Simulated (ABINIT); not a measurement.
# HfS2 (P-3m1) in ABINIT: a series of runs

One crystal, HfS2, is run at these levels: LDA-Teter, PBE, HCTH407; tasks: band structure.

Program: ABINIT 10.8.3 (patched build). These are calculated values, not measurements. Logs are shortened: lines on timing, memory, paths and dates and some standing lists are left out, and cuts for length are marked. The log counts tension as positive stress, the text compression.

**Measured values to compare with.**

From “Stress-Tuned Optical Transitions in Layered 1T-MX2 (M= Hf, Zr, Sn; X= S, Se) Crystals”, 2022, arxiv:2210.12074, for a bulk crystal of HfS2: band gap 1.96 eV (indirect).

From “Stress-Tuned Optical Transitions in Layered 1T-MX2 (M=Hf, Zr, Sn; X=S, Se) Crystals”, 2022, pmc:9565717, for a bulk crystal of HfS2: band gap 1.96 eV (indirect).

The results are compared with them further down.

**1. The structure**

The structure is trigonal, space group P-3m1 (No. 164). The conventional cell has a = 3.640 Å, b = 3.640 Å, c = 6.056 Å, α = 90.00°, β = 90.00°, γ = 120.00°. Around Hf (site symmetry -3m) lie 6 S at 2.54 Å. Around S (site symmetry 3m) lie 3 Hf at 2.54 Å.

The cell is a database's computed one.

**2. Band structure, LDA-Teter**

Input file run.abi:

```
# Datasets: ground state, then fixed potential
ndtset 2

# Pseudopotentials
pp_dirpath "./"
pseudos "Hf.LDA_PW-JTH.xml, S.LDA_PW-JTH.xml"

# Structure
acell 6.8779684858 6.8779684858 11.4433545989
rprim
     1.0000000000     0.0000000000     0.0000000000
    -0.5000000000     0.8660254038     0.0000000000
     0.0000000000     0.0000000000     1.0000000000
ntypat 2
znucl 72 16
natom 3
typat 1 2 2
xred
     0.0000000000     0.0000000000     0.0000000000
     0.3333333333     0.6666666667     0.2360479500
     0.6666666667     0.3333333333     0.7639520500

# Plane-wave basis
ecut 20.0
pawecutdg 40.0

# Exchange and correlation
ixc 1

# Bands and occupations
occopt 3
tsmear 0.05 eV

# SCF cycle
nstep 100

# Output
iomode 3
prtwf 0
prteig 0
prtebands 0
enunit 1
prtden1 1

# Dataset 1
kptopt1 1
ngkpt1 8 8 5
nshiftk1 1
shiftk1 0.0 0.0 0.0
nband1 16
tolvrs1 1.0e-9

# Dataset 2: bands along G-M-K-G-A-L-H-A
iscf2 -2
getden2 1
nband2 20
nbdbuf2 2
tolwfr2 1.0e-12
kptopt2 -7
ndivsm2 8
prteig2 1
prtvol2 -3
kptbounds2
     0.0000000000     0.0000000000     0.0000000000
     0.5000000000     0.0000000000     0.0000000000
     0.3333333333     0.3333333333     0.0000000000
     0.0000000000     0.0000000000     0.0000000000
     0.0000000000     0.0000000000     0.5000000000
     0.5000000000     0.0000000000     0.5000000000
     0.3333333333     0.3333333333     0.5000000000
     0.0000000000     0.0000000000     0.5000000000
```

Potentials or basis: JTH PAW LDA v2.0.

Command:

```console
abinit run.abi > log 2>&1
```

run.abo:

```text
.Version 10.8.3 of ABINIT
 DATASET    1 : space group P-3 m 1 (#164); Bravais hP (primitive hexag.)
================================================================================
 Values of the parameters that define the memory need for DATASET  1.
     intxc =       0    ionmov =       0      iscf =      17    lmnmax =      18
     lnmax =       6     mgfft =      48  mpssoang =       3    mqgrid =    3258
     natom =       3  nloc_mem =       2    nspden =       1   nspinor =       1
    nsppol =       1      nsym =      12    n1xccc =       1    ntypat =       2
    occopt =       3   xclevel =       1
       mpw =        2020          nfft =       43200          nkpt =          40
 PAW method is used; the additional fine FFT grid is defined by:
   mgfftf=        72    nfftf =    115200
================================================================================
================================================================================

 DATASET    2 : space group P-3 m 1 (#164); Bravais hP (primitive hexag.)
================================================================================
 Values of the parameters that define the memory need for DATASET  2.
     intxc =       0    ionmov =       0      iscf =      -2    lmnmax =      18
     lnmax =       6     mgfft =      48  mpssoang =       3    mqgrid =    3258
     natom =       3  nloc_mem =       2    nspden =       1   nspinor =       1
    nsppol =       1      nsym =      12    n1xccc =       1    ntypat =       2
    occopt =       3   xclevel =       1
       mpw =        2024          nfft =       43200          nkpt =          93
 PAW method is used; the additional fine FFT grid is defined by:
   mgfftf=        72    nfftf =    115200
================================================================================
================================================================================

--------------------------------------------------------------------------------
------------- Echo of variables that govern the present computation ------------
--------------------------------------------------------------------------------
 -outvars: echo values of preprocessed input variables --------
            acell      6.8779684858E+00  6.8779684858E+00  1.1443354599E+01 Bohr
              amu      1.78490000E+02  3.20660000E+01
             ecut      2.00000000E+01 Hartree
           enunit           1
           getden1          0
           getden2          1
             iscf1         17
             iscf2         -2
           jdtset        1    2
           kptopt1          1
           kptopt2         -7
         kptrlatt        8    0    0      0    8    0      0    0    5
          kptrlen1     5.50237479E+01
          kptrlen2     3.00000000E+01
            natom           3
            nband1         16
            nband2         20
           nbdbuf1          0
           nbdbuf2          2
           ndtset           2
           ndivsm1          0
           ndivsm2          8
            ngfft          30      30      48
          ngfftdg          40      40      72
             nkpt1         40
             nkpt2         93
            nstep         100
             nsym          12
           ntypat           2
           occopt           3
        pawecutdg      4.00000000E+01 Hartree
        prtebands           0
           prteig1          0
           prteig2          1
           prtvol1          0
           prtvol2         -3
            prtwf           0
            rprim      1.0000000000E+00  0.0000000000E+00  0.0000000000E+00
                      -5.0000000000E-01  8.6602540380E-01  0.0000000000E+00
                       0.0000000000E+00  0.0000000000E+00  1.0000000000E+00
           shiftk1     0.00000000E+00  0.00000000E+00  0.00000000E+00
           shiftk2     5.00000000E-01  5.00000000E-01  5.00000000E-01
          spgroup         164
           tolvrs1     1.00000000E-09
           tolvrs2     0.00000000E+00
           tolwfr1     0.00000000E+00
           tolwfr2     1.00000000E-12
           tsmear      1.83746611E-03 Hartree
[... 262 lines left out ...]
  7.03E-13  9.14E-13  2.90E-13  5.11E-13  5.68E-13  4.00E-13  4.29E-13  4.83E-13
  9.55E-13  4.22E-13  3.70E-13  9.69E-13  4.92E-13  5.28E-13  7.98E-13  8.31E-13
  3.98E-13  4.90E-13  4.99E-13  2.98E-10
 -2.2397E+00 -1.0875E+00 -1.0835E+00 -1.0835E+00 -4.3760E-01 -3.7585E-01
 -1.3024E-01 -6.2460E-02 -6.2460E-02  3.6755E-02  3.8113E-02  3.8113E-02
  1.0824E-01  1.0824E-01  1.3243E-01  2.2987E-01  2.4145E-01  2.4145E-01
  2.4969E-01  3.8795E-01
 Non-SCF case, kpt    2 (  0.03333  0.00000  0.00000), residuals and eigenvalues=
  3.47E-13  4.65E-13  3.76E-13  3.73E-13  3.32E-13  5.65E-13  4.14E-13  2.86E-13
  4.80E-13  4.04E-13  8.15E-13  3.22E-13  6.90E-13  5.86E-13  9.55E-13  8.07E-13
[... 719 lines left out ...]
  9.52E-13  7.73E-13  4.26E-13  4.56E-13  4.18E-13  8.63E-13  5.30E-13  8.14E-13
  9.48E-13  7.43E-13  1.43E-10  9.04E-07
 -2.2397E+00 -1.0875E+00 -1.0836E+00 -1.0836E+00 -4.3109E-01 -3.8639E-01
 -9.5442E-02 -6.3513E-02 -6.1251E-02 -2.0634E-02  3.1514E-02  3.3441E-02
  1.0778E-01  1.0863E-01  1.4315E-01  2.4763E-01  2.5293E-01  2.6800E-01
  3.0341E-01  3.6118E-01
 Non-SCF case, kpt   93 (  0.00000  0.00000  0.50000), residuals and eigenvalues=
  4.83E-13  7.16E-13  4.43E-13  5.55E-13  4.93E-13  2.71E-13  5.87E-13  8.34E-13
  2.11E-13  4.59E-13  4.23E-13  6.37E-13  2.48E-13  4.71E-13  7.78E-13  4.71E-13
  8.75E-13  4.23E-13  3.97E-12  9.93E-08
 -2.2397E+00 -1.0875E+00 -1.0835E+00 -1.0835E+00 -4.3154E-01 -3.8638E-01
 -9.5857E-02 -6.1495E-02 -6.1495E-02 -2.2851E-02  3.4736E-02  3.4736E-02
  1.0712E-01  1.0712E-01  1.4181E-01  2.5342E-01  2.5342E-01  2.6209E-01
  3.0257E-01  3.5969E-01

--- !ResultsGS
iteration_state: {dtset: 2, }
comment   : Summary of ground state results
lattice_vectors:
- [  6.8779685,   0.0000000,   0.0000000, ]
- [ -3.4389842,   5.9564954,   0.0000000, ]
- [  0.0000000,   0.0000000,  11.4433546, ]
lattice_lengths: [   6.87797,    6.87797,   11.44335, ]
lattice_angles: [ 90.000,  90.000, 120.000, ] # degrees, (23, 13, 12)
lattice_volume:   4.6881808E+02
convergence: {deltae:  0.000E+00, res2:  0.000E+00, residm:  9.998E-13, diffor:  0.000E+00, }
etotal    :  -7.11851672E+01
entropy   :   0.00000000E+00
fermie    :   5.87219200E-02
cartesian_stress_tensor: null
pressure_GPa: null
xred      :
- [  0.0000E+00,   0.0000E+00,   0.0000E+00, Hf]
- [  3.3333E-01,   6.6667E-01,   2.3605E-01,  S]
- [  6.6667E-01,   3.3333E-01,   7.6395E-01,  S]
cartesian_forces: null
force_length_stats: {min: null, max: null, mean: null, }
...

 Integrated electronic density in atomic spheres:
 ------------------------------------------------
 Atom  Sphere_radius  Integrated_density
    1        2.41119          9.43662527
    2        1.90380          3.59582171
    3        1.90380          3.59582171

================================================================================

 ----iterations are completed or convergence reached----

 Mean square residual over all n,k,spin=   59.844E-14; max=  99.984E-14
 reduced coordinates (array xred) for    3 atoms
       0.000000000000      0.000000000000      0.000000000000
       0.333333333333      0.666666666667      0.236047950000
       0.666666666667      0.333333333333      0.763952050000

 cartesian coordinates (angstrom) at end:
    1      0.00000000000000     0.00000000000000     0.00000000000000
    2      0.00000000000000     2.10136109269176     1.42940310617541
    3      1.81983208876259     1.05068054634588     4.62615935973634
 length scales=  6.877968485800  6.877968485800 11.443354598900 bohr
              =  3.639664177525  3.639664177525  6.055562465912 angstroms
 Eigenvalues (   eV  ) for nkpt=  93  k points:
 kpt#   1, nband= 20, wtk=  1.00000, kpt=  0.0000  0.0000  0.0000 (reduced coord)
 -60.94420  -29.59223  -29.48457  -29.48457  -11.90778  -10.22736   -3.54396   -1.69963
  -1.69963    1.00016    1.03712    1.03712    2.94534    2.94534    3.60368    6.25509
   6.57012    6.57012    6.79449   10.55665
 kpt#   2, nband= 20, wtk=  1.00000, kpt=  0.0333  0.0000  0.0000 (reduced coord)
 -60.94413  -29.59183  -29.48674  -29.48506  -11.89451  -10.22951   -3.52803   -1.71850
  -1.69216    0.93557    0.99764    1.01144    2.96420    2.99181    3.62366    6.31040
   6.41345    6.56392    7.00465   10.58145
 kpt#   3, nband= 20, wtk=  1.00000, kpt=  0.0667  0.0000  0.0000 (reduced coord)
 -60.94393  -29.59063  -29.49309  -29.48650  -11.85508  -10.23585   -3.48057   -1.77107
  -1.67029    0.66661    0.89138    1.03826    2.98964    3.11835    3.68751    6.21422
   6.49692    6.54871    7.33826   10.50512
 kpt#   4, nband= 20, wtk=  1.00000, kpt=  0.1000  0.0000  0.0000 (reduced coord)
 -60.94360  -29.58867  -29.50335  -29.48879  -11.79057  -10.24608   -3.40280   -1.84715
  -1.63559    0.29542    0.74404    1.06313    2.98067    3.29747    3.79197    6.08251
   6.53327    6.76849    7.71258   10.37352
 kpt#   5, nband= 20, wtk=  1.00000, kpt=  0.1333  0.0000  0.0000 (reduced coord)
[... 341 lines left out ...]
  -1.61907   -0.22996    0.32127    0.65612    3.05946    3.13462    4.17310    6.26842
   6.76831    7.85565    8.43754   10.03344
 kpt#  91, nband= 20, wtk=  1.00000, kpt=  0.0370  0.0370  0.5000 (reduced coord)
 -60.94395  -29.59080  -29.49245  -29.48635  -11.69446  -10.51457   -2.56401   -1.86124
  -1.64770   -0.41341    0.62851    0.80936    2.98363    3.04614    4.00355    6.50159
   6.84083    7.55252    8.32484    9.92339
 kpt#  92, nband= 20, wtk=  1.00000, kpt=  0.0185  0.0185  0.5000 (reduced coord)
 -60.94413  -29.59191  -29.48655  -29.48499  -11.73069  -10.51408   -2.59712   -1.72827
  -1.66673   -0.56148    0.85753    0.90998    2.93286    2.95590    3.89519    6.73848
   6.88255    7.29274    8.25623    9.82808
 kpt#  93, nband= 20, wtk=  1.00000, kpt=  0.0000  0.0000  0.5000 (reduced coord)
 -60.94419  -29.59229  -29.48454  -29.48454  -11.74288  -10.51391   -2.60841   -1.67337
  -1.67337   -0.62182    0.94521    0.94521    2.91479    2.91479    3.85879    6.89594
   6.89594    7.13185    8.23348    9.78758

== END DATASET(S) ==============================================================
================================================================================

 -outvars: echo values of variables after computation  --------
            acell      6.8779684858E+00  6.8779684858E+00  1.1443354599E+01 Bohr
           etotal1    -7.1185167185E+01
            fcart1    -0.0000000000E+00  2.4109435959E-28 -0.0000000000E+00
                      -0.0000000000E+00  2.4109435959E-28 -4.9633699449E-03
                      -0.0000000000E+00 -4.8218871918E-28  4.9633699449E-03
            rprim      1.0000000000E+00  0.0000000000E+00  0.0000000000E+00
                      -5.0000000000E-01  8.6602540380E-01  0.0000000000E+00
                       0.0000000000E+00  0.0000000000E+00  1.0000000000E+00
           strten1     1.6279958977E-04  1.6279958939E-04  1.0593031948E-04
                       0.0000000000E+00  0.0000000000E+00  0.0000000000E+00
           xangst      0.0000000000E+00  0.0000000000E+00  0.0000000000E+00
                       1.0173469168E-16  2.1013610927E+00  1.4294031062E+00
                       1.8198320888E+00  1.0506805463E+00  4.6261593597E+00
             xred      0.0000000000E+00  0.0000000000E+00  0.0000000000E+00
                       3.3333333333E-01  6.6666666667E-01  2.3604795000E-01
                       6.6666666667E-01  3.3333333333E-01  7.6395205000E-01
 Calculation completed.
```

It took 1.7 min on 1 thread of Arm Neoverse V2, shared host; peak memory 0.14 GiB.

Results:

| Item | Value |
| --- | --- |
| Free energy | -1937.0471 eV |
| Pressure | -4.2 GPa |
| Largest force | 0.255 eV/Å |
| Band gap on the k mesh | 1.06 eV, indirect (least direct gap 1.77 eV) |
| Band gap along the path | 1.04 eV, indirect (least direct gap 1.84 eV) |
| Valence electrons inside the program's atomic spheres | Hf 9.44; S 3.60 |

Forces in eV/Å, atoms in the order of the input:
```
Hf   0.000  0.000  0.000
S    0.000  0.000 -0.255
S    0.000  0.000  0.255
```

Levels at the corners of the path, in eV from the valence-band top:
```csv
point,band 8,band 9,band 10,band 11,band 12,band 13,band 14,band 15,band 16,band 17
Γ,-2.77,-2.77,-0.07,-0.03,-0.03,1.88,1.88,2.53,5.19,5.50
M,-2.86,-2.46,-2.43,-1.78,-1.24,1.19,3.90,3.90,6.16,6.39
K,-3.49,-3.49,-2.05,-2.05,-1.63,2.45,3.61,3.61,5.58,5.58
Γ,-2.77,-2.77,-0.07,-0.03,-0.03,1.88,1.88,2.53,5.19,5.50
A,-2.74,-2.74,-1.69,-0.12,-0.12,1.85,1.85,2.79,5.83,5.83
L,-3.35,-2.57,-2.30,-1.05,-0.90,1.04,3.89,3.94,5.64,5.94
H,-3.64,-3.64,-2.06,-1.76,-1.76,2.62,3.30,3.30,6.12,6.12
A,-2.74,-2.74,-1.69,-0.12,-0.12,1.85,1.85,2.79,5.83,5.83
```

Caveat: spin-orbit coupling is left out, which moves the levels of the heavy elements.

**3. Band structure, PBE**

Input file run.abi:

```
ndtset 2

pp_dirpath "./"
pseudos "72_Hf_12_2.3_3.0_pbe_n_v1.0.psp8, 16_S_6_1.8_1.9_pbe_n_v1.0.psp8"

acell 3*1.0
rprim
     6.8779684858     0.0000000000     0.0000000000
    -3.4389842429     5.9564954351     0.0000000000
     0.0000000000     0.0000000000    11.4433545989
ntypat 2
znucl 72 16
natom 3
typat 1 2 2
xred
     0.0000000000     0.0000000000     0.0000000000
     0.3333333333     0.6666666667     0.2360479500
     0.6666666667     0.3333333333     0.7639520500

ecut 23.0

ixc 11

occopt 3
tsmear 0.05 eV

nstep 100

iomode 3
prtwf 0
prteig 0
prtebands 0
enunit 2
prtden1 1
prtvha1 1
prtvclmb1 1
prtpot1 1
prtelf1 1

kptopt1 1
ngkpt1 8 8 5
nshiftk1 1
shiftk1 0.0 0.0 0.0
nband1 16
tolvrs1 1.0e-10

iscf2 -2
getden2 1
nband2 20
nbdbuf2 2
tolwfr2 1.0e-12
kptopt2 -7
ndivsm2 8
prteig2 1
prtvol2 -3
kptbounds2
     0.0000000000     0.0000000000     0.0000000000
     0.5000000000     0.0000000000     0.0000000000
     0.3333333333     0.3333333333     0.0000000000
     0.0000000000     0.0000000000     0.0000000000
     0.0000000000     0.0000000000     0.5000000000
     0.5000000000     0.0000000000     0.5000000000
     0.3333333333     0.3333333333     0.5000000000
     0.0000000000     0.0000000000     0.5000000000
```

Potentials or basis: SPMS NC PBE v1.0.

Command:

```console
abinit run.abi > log 2>&1
```

Wall time 2 min (1 thread of Arm Neoverse V2, shared host); peak memory 0.13 GiB.

The run converged. Its results:

* Free energy: -2140.7564 eV
* Pressure: 1.7 GPa
* Largest force: 0.197 eV/Å
* Band gap on the k mesh: 1.23 eV, indirect (least direct gap 1.95 eV)
* Band gap along the path: 1.21 eV, indirect (least direct gap 2.01 eV)
* Valence electrons inside the program's atomic spheres: Hf 8.33; S 3.96

Forces on the atoms (eV/Å):
```
Hf   0.000  0.000  0.000
S    0.000  0.000  0.197
S    0.000  0.000 -0.197
```

Stress tensor (GPa, compression positive):
```
1.47 0.00 0.00
0.00 1.47 0.00
0.00 0.00 2.28
```

Levels at the corners of the path, in eV from the valence-band top:
```csv
point,band 10,band 11,band 12,band 13,band 14,band 15
Γ,-0.06,-0.04,-0.04,2.05,2.05,2.73
M,-2.38,-1.74,-1.23,1.35,4.10,4.10
K,-2.02,-2.02,-1.62,2.65,3.77,3.77
Γ,-0.06,-0.04,-0.04,2.05,2.05,2.73
A,-1.59,-0.13,-0.13,2.02,2.02,2.98
L,-2.26,-1.06,-0.90,1.21,4.09,4.14
H,-2.02,-1.75,-1.75,2.82,3.48,3.48
A,-1.59,-0.13,-0.13,2.02,2.02,2.98
```

Caveat: spin-orbit coupling is left out, which moves the levels of the heavy elements; this functional lacks dispersion, which binds the layers, so the pressure and a relaxed spacing across them are unreliable.

[end of part 1 of 2]
